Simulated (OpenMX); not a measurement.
# Pb (Fd-3m) in OpenMX: further runs

One crystal, Pb, is run at these levels: PBE; tasks: single point.

Program: OpenMX 3.8.5. These are calculated values, not measurements. Logs are shortened: lines on timing, memory, paths and dates and some standing lists are left out, and cuts for length are marked.

## (1) The crystal as given

It takes space group Fd-3m (No. 227, cubic). The conventional cell has a = 6.878 Å, b = 6.878 Å, c = 6.878 Å, α = 90.00°, β = 90.00°, γ = 90.00°. Pb (site symmetry -43m) has 4 Pb at 2.98 Å as nearest neighbours.

This isn't the form of Pb at room conditions, which is fcc.

## (2) Single point, PBE

File Pb.dat:

```
System.CurrrentDirectory             ./
System.Name                          Pb
DATA.PATH                            ./DFT_DATA13
level.of.stdout                      1
level.of.fileout                     1
Species.Number                       1
<Definition.of.Atomic.Species
  Pb  Pb8.0-s3p2d2f1         Pb_PBE13
Definition.of.Atomic.Species>

Atoms.Number                         2
Atoms.SpeciesAndCoordinates.Unit     FRAC
<Atoms.SpeciesAndCoordinates
    1  Pb    0.2500000000    0.2500000000    0.2500000000   7.000  7.000
    2  Pb    0.0000000000    0.0000000000    0.0000000000   7.000  7.000
Atoms.SpeciesAndCoordinates>

Atoms.UnitVectors.Unit               Ang
<Atoms.UnitVectors
     0.0000000000    3.4390000555    3.4390000555
     3.4390000555    0.0000000000    3.4390000555
     3.4390000555    3.4390000555    0.0000000000
Atoms.UnitVectors>

scf.XcType                           GGA-PBE
scf.SpinPolarization                 off
scf.ElectronicTemperature            580.226
scf.energycutoff                     500.0
scf.maxIter                          100
scf.EigenvalueSolver                 band
scf.Kgrid                            5 5 5
scf.Mixing.Type                      rmm-diisk
scf.Init.Mixing.Weight               0.05
scf.Min.Mixing.Weight                0.001
scf.Max.Mixing.Weight                0.3
scf.Mixing.History                   25
scf.Mixing.StartPulay                8
scf.criterion                        1.0e-8
scf.stress.tensor                    on
MD.Type                              nomd
```

Potentials or basis: OpenMX 2013 PBE set, Pb8.0-s3p2d2f1, grid cutoff 500 Ry.

Launch:

```console
$ openmx Pb.dat -nt 1 > Pb.std
```

Pb.out:

```text
Required cutoff energy (Ryd) for 3D-grids = 500.0000
      Used cutoff energy (Ryd) for 3D-grids = 511.0772, 511.0772, 511.0772
  Num. of grids of a-, b-, and c-axes = 54, 54, 54

  Num.Grid1.    54
  Num.Grid2.    54
  Num.Grid3.    54

  Cell_Volume =    548.937691341862 (Bohr^3)
  GridVol     =      0.003486115502 (Bohr^3)
  Cell vectors (bohr) of the grid cell (gtv)
    gtv_a =  0.000000000000,  0.120347551474,  0.120347551474
    gtv_b =  0.120347551474,  0.000000000000,  0.120347551474
    gtv_c =  0.120347551474,  0.120347551474,  0.000000000000
    |gtv_a| =  0.170197139493
    |gtv_b| =  0.170197139493
    |gtv_c| =  0.170197139493

***********************************************************

***********************************************************
                  SCF history at MD= 1
***********************************************************

   SCF=   1  NormRD=  1.000000000000  Uele= -17.544470424380
   SCF=   2  NormRD=  0.550660387014  Uele= -17.586406082314
   SCF=   3  NormRD=  0.501642761054  Uele= -17.638027830736
   SCF=   4  NormRD=  0.316647679132  Uele= -17.831635868807
   SCF=   5  NormRD=  0.202490012371  Uele= -17.941950730155
   SCF=   6  NormRD=  0.131100566881  Uele= -18.004457185051
   SCF=   7  NormRD=  0.085896336231  Uele= -18.039537548074
   SCF=   8  NormRD=  0.056920471538  Uele= -18.058947031526
   SCF=   9  NormRD=  0.003738504500  Uele= -18.081230476636
   SCF=  10  NormRD=  0.000432789423  Uele= -18.078614786759
   SCF=  11  NormRD=  0.000020283964  Uele= -18.078504475737
   SCF=  12  NormRD=  0.000011516533  Uele= -18.078495125540
   SCF=  13  NormRD=  0.000001337798  Uele= -18.078495393652
   SCF=  14  NormRD=  0.000000063546  Uele= -18.078495821716
   SCF=  15  NormRD=  0.000000005659  Uele= -18.078495828290

***********************************************************
        Total energy (Hartree) at MD = 1
***********************************************************

  Uele.        -18.078495828290

  Ukin.         70.668249102797
  UH0.       -1271.478093802588
  UH1.           0.005791304550
  Una.         -44.151972470938
  Unl.         -22.185661846106
  Uxc0.        -14.010425822845
  Uxc1.        -14.010425822845
  Ucore.      1165.494992847100
  Uhub.          0.000000000000
  Ucs.           0.000000000000
  Uzs.           0.000000000000
[... 146 lines left out ...]
  px          1   -0.004311270 -0.004311270  -0.008622541   0.000000000
  py          1   -0.004311168 -0.004311168  -0.008622336   0.000000000
  pz          1   -0.004311265 -0.004311265  -0.008622530   0.000000000
   sum over m     -0.012933704 -0.012933704  -0.025867407   0.000000000
   sum over m+mul  1.090306750  1.090306750   2.180613501   0.000000000
  d3z^2-r^2   0    0.998538840  0.998538840   1.997077681   0.000000000
  dx^2-y^2    0    0.998538837  0.998538837   1.997077674   0.000000000
  dxy         0    0.997165460  0.997165460   1.994330920   0.000000000
  dxz         0    0.997165465  0.997165465   1.994330931   0.000000000
  dyz         0    0.997165456  0.997165456   1.994330911   0.000000000
   sum over m      4.988574058  4.988574058   9.977148117   0.000000000
  d3z^2-r^2   1    0.002211118  0.002211118   0.004422236   0.000000000
  dx^2-y^2    1    0.002211120  0.002211120   0.004422241   0.000000000
  dxy         1    0.009712046  0.009712046   0.019424091   0.000000000
  dxz         1    0.009712017  0.009712017   0.019424033   0.000000000
  dyz         1    0.009712024  0.009712024   0.019424047   0.000000000
   sum over m      0.033558324  0.033558324   0.067116648   0.000000000
   sum over m+mul  5.022132383  5.022132383  10.044264765   0.000000000
  f5z^2-3r^2  0    0.000297514  0.000297514   0.000595028   0.000000000
  f5xz^2-xr^2 0   -0.000727613 -0.000727613  -0.001455226   0.000000000
  f5yz^2-yr^2 0   -0.000727611 -0.000727611  -0.001455223   0.000000000
  fzx^2-zy^2  0   -0.001342693 -0.001342693  -0.002685387   0.000000000
  fxyz        0    0.000844236  0.000844236   0.001688471   0.000000000
  fx^3-3*xy^2 0   -0.000317563 -0.000317563  -0.000635126   0.000000000
  f3yx^2-y^3  0   -0.000317559 -0.000317559  -0.000635118   0.000000000
   sum over m     -0.002291290 -0.002291290  -0.004582580   0.000000000
   sum over m+mul -0.002291290 -0.002291290  -0.004582580   0.000000000

    2   Pb          Up spin      Down spin     Sum           Diff
            multiple
  s           0    0.892080794  0.892080794   1.784161588   0.000000000
   sum over m      0.892080794  0.892080794   1.784161588   0.000000000
  s           1   -0.002659574 -0.002659574  -0.005319149   0.000000000
   sum over m     -0.002659574 -0.002659574  -0.005319149   0.000000000
  s           2    0.000440570  0.000440570   0.000881140   0.000000000
   sum over m      0.000440570  0.000440570   0.000881140   0.000000000
   sum over m+mul  0.889861790  0.889861790   1.779723579   0.000000000
  px          0    0.367739136  0.367739136   0.735478273   0.000000000
  py          0    0.367740266  0.367740266   0.735480531   0.000000000
  pz          0    0.367739084  0.367739084   0.735478168   0.000000000
   sum over m      1.103218486  1.103218486   2.206436972   0.000000000
  px          1   -0.004308741 -0.004308741  -0.008617483   0.000000000
  py          1   -0.004308639 -0.004308639  -0.008617278   0.000000000
  pz          1   -0.004308736 -0.004308736  -0.008617472   0.000000000
   sum over m     -0.012926116 -0.012926116  -0.025852232   0.000000000
   sum over m+mul  1.090292370  1.090292370   2.180584740   0.000000000
  d3z^2-r^2   0    0.998538730  0.998538730   1.997077459   0.000000000
  dx^2-y^2    0    0.998538729  0.998538729   1.997077458   0.000000000
  dxy         0    0.997165002  0.997165002   1.994330003   0.000000000
  dxz         0    0.997165007  0.997165007   1.994330015   0.000000000
  dyz         0    0.997164998  0.997164998   1.994329995   0.000000000
   sum over m      4.988572465  4.988572465   9.977144931   0.000000000
  d3z^2-r^2   1    0.002219043  0.002219043   0.004438086   0.000000000
  dx^2-y^2    1    0.002219047  0.002219047   0.004438094   0.000000000
  dxy         1    0.009713503  0.009713503   0.019427006   0.000000000
  dxz         1    0.009713473  0.009713473   0.019426947   0.000000000
  dyz         1    0.009713481  0.009713481   0.019426961   0.000000000
   sum over m      0.033578547  0.033578547   0.067157094   0.000000000
   sum over m+mul  5.022151012  5.022151012  10.044302025   0.000000000
  f5z^2-3r^2  0    0.000297512  0.000297512   0.000595023   0.000000000
  f5xz^2-xr^2 0   -0.000727684 -0.000727684  -0.001455369   0.000000000
  f5yz^2-yr^2 0   -0.000727683 -0.000727683  -0.001455366   0.000000000
  fzx^2-zy^2  0   -0.001342806 -0.001342806  -0.002685613   0.000000000
  fxyz        0    0.000844203  0.000844203   0.001688405   0.000000000
  fx^3-3*xy^2 0   -0.000317606 -0.000317606  -0.000635213   0.000000000
  f3yx^2-y^3  0   -0.000317602 -0.000317602  -0.000635205   0.000000000
   sum over m     -0.002291668 -0.002291668  -0.004583337   0.000000000
   sum over m+mul -0.002291668 -0.002291668  -0.004583337   0.000000000

***********************************************************
       xyz-coordinates (Ang) and forces (Hartree/Bohr)
***********************************************************

<coordinates.forces
  2
    1    Pb     1.71950   1.71950   1.71950   0.000219967703  0.000219991393  0.000219900873
    2    Pb     0.00000   0.00000   0.00000  -0.000219946547 -0.000219970235 -0.000219879716
coordinates.forces>

***********************************************************
       Fractional coordinates of the final structure
***********************************************************

     1     Pb     0.25000000000000   0.25000000000000   0.25000000000000
     2     Pb     0.00000000000000   0.00000000000000   0.00000000000000
```

Run time: 1.9 min. Hardware: 1 thread of Arm Neoverse V1, shared host; peak memory 1.4 GiB.

What came out:

```
Free energy            : -3528.4470 eV
Pressure               : 3.3 GPa
Band gap on the k mesh : none (metal or under the smearing width)
```

Caveat: the basis has few d functions beyond the semicore shells, which can make volumes several per cent too large; the basis of atomic orbitals isn't converged, which shifts pressures, moduli and gaps. The run has no spin-orbit coupling, so splittings on Pb are missing.

## (3) Single point, PBE

This run uses another cell than the first one, of 42.32 Å³/atom, 1.040 times its volume.

Pb.dat: that of step 2 with these lines changed.

```diff
@@ -19,5 +19,5 @@
 <Atoms.UnitVectors
-     0.0000000000    3.4390000555    3.4390000555
-     3.4390000555    0.0000000000    3.4390000555
-     3.4390000555    3.4390000555    0.0000000000
+     0.0000000000    3.5077800566    3.4390000555
+     3.5077800566    0.0000000000    3.4390000555
+     3.5077800566    3.5077800566    0.0000000000
 Atoms.UnitVectors>
```

Potentials or basis: OpenMX 2013 PBE set, Pb8.0-s3p2d2f1, grid cutoff 500 Ry.

Launch:

```console
$ openmx Pb.dat -nt 1 > Pb.std
```

Wall time 99 s (1 thread of Arm Neoverse V1, shared host); peak memory 1.2 GiB.

Results (log left out):

```yaml
Free_energy: -3528.5006 eV
Pressure: 1.9 GPa
Largest_force: 0.019 eV/Å
Band_gap_on_the_k_mesh: none (metal or under the smearing width)
```

Forces in eV/Å, atoms in the order of the input:
```
Pb   0.010  0.010  0.011
Pb  -0.010 -0.010 -0.011
```

Levels at points of the mesh, in eV from the Fermi level:
```tsv
k point	band 10	band 11	band 12	band 13	band 14	band 15	band 16	band 17	band 18	band 19
(0.00, 0.00, 0.00)	-16.28	-10.72	-3.85	0.49	0.49	0.61	2.52	2.60	2.60	8.52
```

Caveat: the basis has few d functions beyond the semicore shells, which can make volumes several per cent too large; the basis of atomic orbitals isn't converged, which shifts pressures, moduli and gaps.

## (4) Single point, PBE

This run uses another cell than the first one, of 43.99 Å³/atom, 1.082 times its volume.

Pb.dat: that of step 3 with these lines changed.

```diff
@@ -19,5 +19,5 @@
 <Atoms.UnitVectors
-     0.0000000000    3.5077800566    3.4390000555
-     3.5077800566    0.0000000000    3.4390000555
-     3.5077800566    3.5077800566    0.0000000000
+     0.0000000000    3.5765600577    3.4390000555
+     3.5765600577    0.0000000000    3.4390000555
+     3.5765600577    3.5765600577    0.0000000000
 Atoms.UnitVectors>
```

Launch:

```console
$ openmx Pb.dat -nt 1 > Pb.std
```

Wall time 90 s (1 thread of Arm Neoverse V1, shared host); peak memory 1.1 GiB.

Results (log left out):

```
Free energy            : -3528.5284 eV
Pressure               : 0.8 GPa
Largest force          : 0.018 eV/Å
Band gap on the k mesh : none (metal or under the smearing width)
```

Forces on the atoms (eV/Å):
```
Pb   0.010  0.010  0.011
Pb  -0.010 -0.010 -0.011
```

Levels at points of the mesh, in eV from the Fermi level:
| k point | band 12 | band 13 | band 14 | band 15 | band 16 | band 17 |
| --- | --- | --- | --- | --- | --- | --- |
| (0.00, 0.00, 0.00) | -4.06 | 0.45 | 0.45 | 0.68 | 2.44 | 2.61 |

Caveat: the basis has few d functions beyond the semicore shells, which can make volumes several per cent too large; the basis of atomic orbitals isn't converged, which shifts pressures, moduli and gaps. The run has no spin-orbit coupling, so splittings on Pb are missing.

## (5) The runs side by side

```csv
cell,gap on the mesh (eV),pressure (GPa),largest force (eV/Å)
"Fd-3m, 40.67 Å³/atom",none,3.3,-
"I4_1/amd, 42.32 Å³/atom",none,1.9,0.02
"I4_1/amd, 43.99 Å³/atom",none,0.8,0.02
```

Alike in all rows: task single point; level PBE; potentials or basis OpenMX 2013 PBE set, Pb8.0-s3p2d2f1, grid cutoff 500 Ry; no spin polarisation; k mesh 5 × 5 × 5; smearing fermi-dirac 0.05 eV.

Caveats: the basis has few d functions beyond the semicore shells, which can make volumes several per cent too large; the basis of atomic orbitals isn't converged, which shifts pressures, moduli and gaps.

Total energies depend on the potentials used, so only differences within one code and one set of settings carry meaning.
